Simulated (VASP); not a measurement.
# NaBi (P4/mmm) in VASP: a series of runs

The runs below take NaBi through single point, with PBEsol.

Everything below comes from runs of VASP 6.6.1. Logs are shortened: lines on timing, memory, paths and dates and some standing lists are left out, and cuts for length are marked.

### 1 The crystal as given

It takes space group P4/mmm (No. 123, tetragonal). Conventional cell: a = 3.405 Å, b = 3.405 Å, c = 4.867 Å, α = 90.00°, β = 90.00°, γ = 90.00°. Na (site symmetry 4/mmm) is surrounded by 4 Na at 3.41 Å and 8 Bi at 3.42 Å. Around Bi (site symmetry 4/mmm) lie 4 Bi at 3.41 Å and 8 Na at 3.42 Å.

The cell is a database's computed one.

### 2 Single point, PBEsol

File INCAR:

```
  PREC = Accurate
  ENCUT = 520
  EDIFF = 1E-7
  ISMEAR = 0
  SIGMA = 0.1
  LREAL = F
  LASPH = T
  NELM = 100
  ALGO = Fast
  ISIF = 2
  LWAVE = F
  LCHARG = T
  GGA = PS
  LELF = T
  LVHAR = T
  NBANDS = 18
```

File KPOINTS:

```
regular mesh
0
Gamma
  8 8 6
```

File POSCAR:

```
NaBi
1.0
    3.4052036200      0.0000000000      0.0000000000
    0.0000000000      3.4052036200      0.0000000000
    0.0000000000      0.0000000000      4.8671386200
Na Bi
1 1
Direct
    0.5000000000      0.5000000000      0.5000000000
    0.0000000000      0.0000000000      0.0000000000
```

Potentials or basis: VASP PAW PBE potentials, release 64 (Na_pv, Bi_d).

Command:

```console
$ cat potpaw_PBE.64/Na_pv/POTCAR potpaw_PBE.64/Bi_d/POTCAR > POTCAR
$ mpirun -np 1 vasp_std > vasp.out
```

OUTCAR:

```text
PREC = Accurate
   ENCUT = 520
   EDIFF = 1E-7
   ISMEAR = 0
   LREAL = F
   LASPH = T
   NELM = 100
   ISIF = 2
   GGA = PS

 ion  position               nearest neighbor table
   1  0.500  0.500  0.500-
   2  0.000  0.000  0.000-

  LATTYP: Found a simple tetragonal cell.
 ALAT       =     3.4052036200
 C/A-ratio  =     1.4293238124

  Lattice vectors:

 A1 = (   3.4052036200,   0.0000000000,   0.0000000000)
 A2 = (   0.0000000000,   3.4052036200,   0.0000000000)
 A3 = (   0.0000000000,   0.0000000000,   4.8671386200)

Analysis of symmetry for initial positions (statically):
=====================================================================
 Subroutine PRICEL returns:
 Original cell was already a primitive cell.

 Routine SETGRP: Setting up the symmetry group for a
 simple tetragonal supercell.

 Subroutine GETGRP returns: Found 16 space group operations
 (whereof 16 operations were pure point group operations)
 out of a pool of 16 trial point group operations.

The static configuration has the point symmetry D_4h.

Analysis of symmetry for dynamics (positions and initial velocities):
=====================================================================
 Subroutine PRICEL returns:
 Original cell was already a primitive cell.

 Routine SETGRP: Setting up the symmetry group for a
 simple tetragonal supercell.

 Subroutine GETGRP returns: Found 16 space group operations
 (whereof 16 operations were pure point group operations)
 out of a pool of 16 trial point group operations.

The dynamic configuration has the point symmetry D_4h.

 Subroutine INISYM returns: Found 16 space group operations
 (whereof 16 operations are pure point group operations),
 and found     1 'primitive' translations

----------------------------------------------------------------------------------------

                                     Primitive cell

  volume of cell :      56.4365

  direct lattice vectors                    reciprocal lattice vectors
     3.405203620  0.000000000  0.000000000     0.293668195  0.000000000  0.000000000
     0.000000000  3.405203620  0.000000000     0.000000000  0.293668195  0.000000000
     0.000000000  0.000000000  4.867138620     0.000000000  0.000000000  0.205459527

  length of vectors
     3.405203620  3.405203620  4.867138620     0.293668195  0.293668195  0.205459527

  position of ions in fractional coordinates (direct lattice)
     0.500000000  0.500000000  0.500000000
     0.000000000  0.000000000  0.000000000

  ion indices of the primitive-cell ions
   primitive index   ion index
                 1           1
                 2           2

----------------------------------------------------------------------------------------

 KPOINTS: regular mesh

Automatic generation of k-mesh.
 Grid dimensions read from file:
 generate k-points for:    8    8    6

 Generating k-lattice:

  Cartesian coordinates                     Fractional coordinates (reciprocal lattice)
     0.036708524  0.000000000  0.000000000     0.125000000  0.000000000  0.000000000
     0.000000000  0.036708524  0.000000000     0.000000000  0.125000000  0.000000000
     0.000000000  0.000000000  0.034243255     0.000000000  0.000000000  0.166666667

  Length of vectors
     0.036708524  0.036708524  0.034243255

  Shift w.r.t. Gamma in fractional coordinates (k-lattice)
     0.000000000  0.000000000  0.000000000

 Subroutine IBZKPT returns following result:
 ===========================================

 Found     60 irreducible k-points:

 Following reciprocal coordinates:
            Coordinates               Weight
  0.000000  0.000000  0.000000      1.000000
  0.125000  0.000000  0.000000      4.000000
  0.250000  0.000000  0.000000      4.000000
  0.375000  0.000000  0.000000      4.000000
  0.500000  0.000000  0.000000      2.000000
  0.125000  0.125000  0.000000      4.000000
[... 16 lines left out ...]
  0.375000  0.125000  0.166667     16.000000
  0.500000  0.125000  0.166667      8.000000
 [... further k-points ...]
   k-points           NKPTS =     60   k-points in BZ     NKDIM =     60   number of bands    NBANDS=     18
   number of dos      NEDOS =    301   number of ions     NIONS =      2
   total plane-waves  NPLWV =  28224
   dimension x,y,z NGX =    28 NGY =   28 NGZ =   36
   dimension x,y,z NGXF=    56 NGYF=   56 NGZF=   72
   ions per type =               1   1
   NGX,Y,Z   is equivalent  to a cutoff of  13.67, 13.67, 12.30 a.u.
   NGXF,Y,Z  is equivalent  to a cutoff of  27.34, 27.34, 24.59 a.u.
 SYSTEM =  unknown system
   PREC   = accura    normal or accurate (medium, high low for compatibility)
   ISTART =      0    job   : 0-new  1-cont  2-samecut
   ICHARG =      2    charge: 1-file 2-atom 10-const
   ISPIN  =      1    spin polarized calculation?
   LNONCOLLINEAR =      F non collinear calculations
   LSORBIT =      F    spin-orbit coupling
   LASPH  =      T    aspherical Exc in radial PAW
   ENCUT  =  520.0 eV  38.22 Ry    6.18 a.u.   6.33  6.33  9.05*2*pi/ulx,y,z
   NELM   =    100;   NELMIN=  2; NELMDL= -5     # of ELM steps
   EDIFF  = 0.1E-06   stopping-criterion for ELM
   LREAL  =      F    real-space projection
   EDIFFG = 0.1E-05   stopping-criterion for IOM
   NSW    =      0    number of steps for IOM
   IBRION =     -1    ionic relax: 0-MD 1-quasi-New 2-CG
   NFREE  =      0    steps in history (QN), initial steepest desc. (CG)
   ISIF   =      2    stress and relaxation
   ISYM   =      2    0-nonsym 1-usesym 2-fastsym
   POTIM  = 0.5000    time-step for ionic-motion
   TEBEG  =    0.0;   TEEND  =   0.0 temperature during run
   PSTRESS=    0.0 pullay stress
   NELECT =      22.0000    total number of electrons
   NUPDOWN=      -1.0000    fix difference up-down
   EMIN   =  10.00;   EMAX   =-10.00  energy-range for DOS
   EFERMI =   0.00;   METHOD = LEGACY
   ISMEAR =     0;   SIGMA  =   0.10  broadening in eV -4-tet -1-fermi 0-gaus
   EFERMI_NEDOS =   21; number of points for ismear=-14 and -15
   IALGO  =     68    algorithm
   IMIX   =      4    mixing-type and parameters
     AMIX     =   0.40;   BMIX     =  1.00
     AMIX_MAG =   1.60;   BMIX_MAG =  1.00
  volume/ion in A,a.u.               =      28.22       190.43
  Fermi-wavevector in a.u.,A,eV,Ry     =   1.195902  2.259928 19.458817  1.430183
  Thomas-Fermi vector in A             =   2.331856
   LORBIT       =      0    0 simple, 1 ext, 2 COOP (PROOUT), +10 PAW based schemes
   GGA     = PS    functional components
   LHFCALC =     F    Hartree Fock is set to
   AEXX    =    0.0000 exact exchange contribution
   IVDW    =     0    specifies the selected vdW correction
   LEPSILON=     F    determine dielectric tensor
   LRPA    =     F    only Hartree local field effects (RPA)
 non-spin polarized calculation
 RMM-DIIS sequential band-by-band and
 Gauss-broadening in eV      SIGMA  =   0.10
  energy-cutoff  :      520.00
  volume of cell :       56.44
 maximum number of plane-waves:      1536
 NGX is ok and might be reduce to    28
   NGX = 13   NGY = 13   NGZ = 19

 number of electron      22.0000001 magnetization

 Free energy of the ion-electron system (eV)
  ---------------------------------------------------
  ext. energy  EPLUGINS =         0.00000000
  ---------------------------------------------------
  free energy    TOTEN  =        -6.35010556 eV

  energy without entropy =       -6.34590520  energy(sigma->0) =       -6.34800538

 E-fermi :   4.5254     XC(G=0):  -9.1220

 val. band max:        4.5111513627   @ k =   0.3750   0.2500   0.1667
 cond. band min:       4.6337641536   @ k =   0.3750   0.2500   0.3333
 fundamental gap:      0.1226127908
 Fermi energy:         4.5253832980

 k-point     1 :       0.0000    0.0000    0.0000
  band No.  band energies     occupation
      1     -19.6647      2.00000
      2     -19.6581      2.00000
      3     -19.6581      2.00000
      4     -18.0114      2.00000
      5     -17.8203      2.00000
      6     -17.8092      2.00000
[... 10 lines left out ...]
     17      16.2332      0.00000
     18      17.2424      0.00000

 k-point     2 :       0.1250    0.0000    0.0000
  band No.  band energies     occupation
      1     -19.6658      2.00000
      2     -19.6642      2.00000
      3     -19.6576      2.00000
      4     -17.9920      2.00000
      5     -17.8171      2.00000
      6     -17.8109      2.00000
[... 10 lines left out ...]
     17      15.2220      0.00000
     18      16.2559      0.00000

 k-point     3 :       0.2500    0.0000    0.0000
  band No.  band energies     occupation
      1     -19.6844      2.00000
      2     -19.6630      2.00000
      3     -19.6561      2.00000
      4     -17.9525      2.00000
      5     -17.8361      2.00000
      6     -17.7950      2.00000
[... 10 lines left out ...]
     17      16.7269      0.00000
     18      16.9738      0.00000

 k-point     4 :       0.3750    0.0000    0.0000
  band No.  band energies     occupation
      1     -19.7028      2.00000
      2     -19.6617      2.00000
      3     -19.6547      2.00000
      4     -17.9246      2.00000
      5     -17.8550      2.00000
      6     -17.8158      2.00000
[... 375 lines left out ...]
      4     -17.9269      2.00000
      5     -17.8452      2.00000
      6     -17.7949      2.00000
[... 10 lines left out ...]
     17      14.4130      0.00000
     18      15.4738      0.00000

 k-point    23 :       0.3750    0.1250    0.1667
  band No.  band energies     occupation
      1     -19.7015      2.00000
      2     -19.6619      2.00000
      3     -19.6604      2.00000
      4     -17.8962      2.00000
      5     -17.8648      2.00000
      6     -17.8162      2.00000
[... 10 lines left out ...]
     17      14.2964      0.00000
     18      15.5957      0.00000

 k-point    24 :       0.5000    0.1250    0.1667
  band No.  band energies     occupation
      1     -19.7090      2.00000
      2     -19.6613      2.00000
      3     -19.6597      2.00000
      4     -17.8871      2.00000
      5     -17.8730      2.00000
      6     -17.8250      2.00000
[... 10 lines left out ...]
     17      14.7394      0.00000
     18      16.1718      0.00000

 [... further k-points ...]

------------------------ aborting loop because EDIFF is reached ----------------------------------------

  FORCE on cell =-STRESS in cart. coord.  units (eV):
  Direction    XX          YY          ZZ          XY          YZ          ZX
  --------------------------------------------------------------------------------------
  -------------------------------------------------------------------------------------
  Total       -0.2476664     -0.2476664     -0.1859070      0.0000000      0.0000000      0.0000000
  in kB       -7.0310119     -7.0310119     -5.2777203      0.0000000      0.0000000      0.0000000
  external PRESSURE =      -6.4465814 kB  Pullay stress =       0.0000000 kB

 VOLUME and BASIS-vectors are now :
 -----------------------------------------------------------------------------
  energy-cutoff  :      520.00
  volume of cell :       56.44
      direct lattice vectors                 reciprocal lattice vectors
     3.405203620  0.000000000  0.000000000     0.293668195  0.000000000  0.000000000
     0.000000000  3.405203620  0.000000000     0.000000000  0.293668195  0.000000000
     0.000000000  0.000000000  4.867138620     0.000000000  0.000000000  0.205459527

 POSITION                                       TOTAL-FORCE (eV/Angst)
 -----------------------------------------------------------------------------------
      1.70260      1.70260      2.43357         0.000000      0.000000      0.000000
      0.00000      0.00000      0.00000         0.000000      0.000000      0.000000
 -----------------------------------------------------------------------------------
    total drift:                               -0.000000      0.000000      0.000000

  FREE ENERGIE OF THE ION-ELECTRON SYSTEM (eV)
  ---------------------------------------------------
  free  energy   TOTEN  =        -6.3501055632 eV

  energy  without entropy=       -6.3459052010  energy(sigma->0) =       -6.34800538
```

Wall time 30 s (1 thread of Intel Xeon Platinum 8559C (Emerald Rapids), shared host); peak memory 0.19 GiB.

Results:

- Free energy: -6.3501 eV
- Pressure: -0.6 GPa
- Band gap on the k mesh: none (metal or under the smearing width)

Levels at points of the mesh, in eV from the Fermi level:
```tsv
k point	band 9	band 10	band 11	band 12	band 13	band 14
(0.00, 0.00, 0.00)	-11.88	-1.93	0.51	3.02	3.02	6.27
(0.50, 0.00, 0.00)	-10.31	-4.26	-0.24	3.08	4.61	4.63
(0.50, 0.50, 0.00)	-8.81	-2.49	-2.49	1.61	2.48	5.71
(0.00, 0.00, 0.50)	-11.69	-4.14	3.19	3.19	6.20	6.50
(0.50, 0.00, 0.50)	-10.20	-3.88	-2.01	1.40	4.86	8.51
(0.50, 0.50, 0.50)	-8.69	-2.27	-2.27	-0.13	3.10	3.62
```

Caveat: the PAW data sets were made with another functional, which shifts forces and pressure a little; spin-orbit coupling is left out, which moves the levels of the heavy elements.

### 3 Single point, PBEsol

File INCAR:

```
ALGO     = Normal         # electronic algorithm
EDIFF    = 1E-7           # SCF threshold, eV
ENCUT    = 520            # plane-wave cutoff, eV
GGA      = PS             # functional
ISIF     = 2              # what is computed and relaxed
ISMEAR   = 0              # smearing method
LASPH    = True           # aspherical terms in the spheres
LCHARG   = False          # write CHGCAR
LREAL    = False          # projectors in reciprocal space
LWAVE    = False          # write WAVECAR
NBANDS   = 18             # bands
NELM     = 100            # most SCF steps
PREC     = Accurate       # precision mode
SIGMA    = 0.1            # smearing width, eV
```

File KPOINTS:

```
k-points
0
Gamma
  4 4 4
```

POSCAR is that of step 2.

Potentials or basis: VASP PAW PBE potentials, release 64 (Na_pv, Bi_d).

Command:

```console
$ cat potpaw_PBE.64/Na_pv/POTCAR potpaw_PBE.64/Bi_d/POTCAR > POTCAR
$ mpirun -np 1 vasp_std > vasp.out
```

OUTCAR:

```text
EDIFF = 1E-7
   ENCUT = 520
   GGA = PS
   ISIF = 2
   ISMEAR = 0
   LASPH = True
   LREAL = False
   NELM = 100
   PREC = Accurate

 ion  position               nearest neighbor table
   1  0.500  0.500  0.500-
   2  0.000  0.000  0.000-

  LATTYP: Found a simple tetragonal cell.
 ALAT       =     3.4052036200
 C/A-ratio  =     1.4293238124

  Lattice vectors:

[... 555 lines left out ...]
     17      15.4319      0.00000
     18      16.8852      0.00000

------------------------ aborting loop because EDIFF is reached ----------------------------------------

  FORCE on cell =-STRESS in cart. coord.  units (eV):
  Direction    XX          YY          ZZ          XY          YZ          ZX
  --------------------------------------------------------------------------------------
  -------------------------------------------------------------------------------------
  Total        0.5829025      0.5829025     -0.4108021      0.0000000      0.0000000     -0.0000000
  in kB       16.5480415     16.5480415    -11.6622759      0.0000000      0.0000000     -0.0000000
  external PRESSURE =       7.1446024 kB  Pullay stress =       0.0000000 kB

 VOLUME and BASIS-vectors are now :
 -----------------------------------------------------------------------------
  energy-cutoff  :      520.00
  volume of cell :       56.44
      direct lattice vectors                 reciprocal lattice vectors
     3.405203620  0.000000000  0.000000000     0.293668195  0.000000000  0.000000000
     0.000000000  3.405203620  0.000000000     0.000000000  0.293668195  0.000000000
     0.000000000  0.000000000  4.867138620     0.000000000  0.000000000  0.205459527

 POSITION                                       TOTAL-FORCE (eV/Angst)
 -----------------------------------------------------------------------------------
      1.70260      1.70260      2.43357         0.000000      0.000000      0.000000
      0.00000      0.00000      0.00000         0.000000      0.000000      0.000000
 -----------------------------------------------------------------------------------
    total drift:                                0.000000      0.000000      0.000000

  FREE ENERGIE OF THE ION-ELECTRON SYSTEM (eV)
  ---------------------------------------------------
  free  energy   TOTEN  =        -6.0635974080 eV

  energy  without entropy=       -6.0548767145  energy(sigma->0) =       -6.05923706
```

Run time: 10 s. Hardware: 1 thread of Intel Xeon Platinum 8559C (Emerald Rapids), shared host; peak memory 0.17 GiB.

Results:

```yaml
Free_energy: -6.0636 eV
Pressure: 0.7 GPa
Band_gap_on_the_k_mesh: none (metal or under the smearing width)
```

Stress tensor (GPa, compression positive):
```
 1.65  0.00  0.00
 0.00  1.65  0.00
 0.00  0.00 -1.17
```

Caveat: the k mesh is coarse (spacing up to 0.46 Å⁻¹), so the values aren't converged; the PAW data sets were made with another functional, which shifts forces and pressure a little; spin-orbit coupling is left out, which moves the levels of the heavy elements.
